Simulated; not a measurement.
Runs of the program on W. It takes space group Im-3m (No. 229, cubic). The conventional cell has a = 3.165 Å, b = 3.165 Å, c = 3.165 Å, α = 90.00°, β = 90.00°, γ = 90.00°. W (site symmetry m-3m) is surrounded by 8 W at 2.74 Å.

| task | level | potentials or basis | spin | U | cell | k mesh | cutoff (eV) | smearing | gap on the mesh (eV) | pressure (GPa) | relaxed volume (Å³/atom) |
| --- | --- | --- | --- | --- | --- | --- | --- | --- | --- | --- | --- |
| single point | LDA | all-electron LAPW, scalar-relativistic | off | - | as given | 12 × 12 × 12 | 286 | gaussian 0.05 eV | none | (c) | - |
| density of states | r2SCAN | all-electron LAPW, scalar-relativistic | off | - | volume scaled by 0.88 | 12 × 12 × 12 | 320 | methfessel-paxton 0.2 eV | none | 53.6 | - |
| relaxation of cell and atoms | LDA | all-electron LAPW, scalar-relativistic | off | - | relaxed | 12 × 12 × 12 | - | fermi-dirac 0.05 eV | - | 0.0 | 15.40 |
| band structure | revPBE | all-electron LAPW, scalar-relativistic | off | - | as given | 12 × 12 × 12 | 286 | fermi-dirac 0.05 eV | - | 8.7 | - |
| relaxation of cell and atoms | PBEsol+D4 | all-electron LAPW, scalar-relativistic | off | - | relaxed | 12 × 12 × 12 | - | fermi-dirac 0.05 eV | - | 0.0 | 15.50 |
| single point | PBE | all-electron LAPW, scalar-relativistic | off | - | as given | 12 × 12 × 12 | 286 | gaussian 0.014 eV | none | (a) | - |
| relaxation of cell and atoms | BLYP+D4 | all-electron LAPW, scalar-relativistic | off | - | relaxed | 12 × 12 × 12 | - | fermi-dirac 0.05 eV | - | 0.0 | 15.95 |
| band structure | PBEsol+U | all-electron LAPW, relativistic spinors | non-collinear, random start, SOC | W d U = 2 eV | cell strained at random at fixed volume | 9 × 9 × 9 | 304 | fermi-dirac 0.05 eV | - | (b) | - |

Alike in all rows: basis error allowed 0.001 eV/atom.

Question: Fill in the values left out.

Answer: (a) 6.1; (b) -0.3; (c) -9.0.

Caveats: so large a pressure means that the cell lies far from this level's equilibrium, or that cutoff or potentials fall short (some runs); spin-orbit coupling is left out, which moves the levels of the heavy elements (some runs); the k mesh is thin for a metal, which can move the energy by tens of meV per atom (some runs); U is the effective U less J, on atomic orbitals that reach past the spheres (some runs); the U is typed as a test and isn't derived for this compound (some runs); the starting moments weren't kept (some runs).

A k mesh can miss the band edges, and rows without SOC leave out spin-orbit coupling on W.

A gap of «none» marks a metal or a gap under the smearing width.

Cost: 8 timed runs behind this took 8.2 s to 13 min of wall time each (median 22 s), on one thread of Arm Neoverse V1 or Intel Xeon at 2.7 GHz. Of these: LDA single point, 8.2 s; PBE single point, 9 s; revPBE band structure, 11 s; BLYP+D4 cell relaxation, 33 s; PBEsol+D4 cell relaxation, 33 s; PBEsol+U band structure with spin-orbit coupling, 13 min. Launch command: `dft run input.yaml --threads 1 --pin off --max-ram 3072MiB --backend cpu --events-out ev --progress --plain --runs-dir out`. Each time covers all that its run computed. The hosts were shared, so the times are rough. The program was a development build.
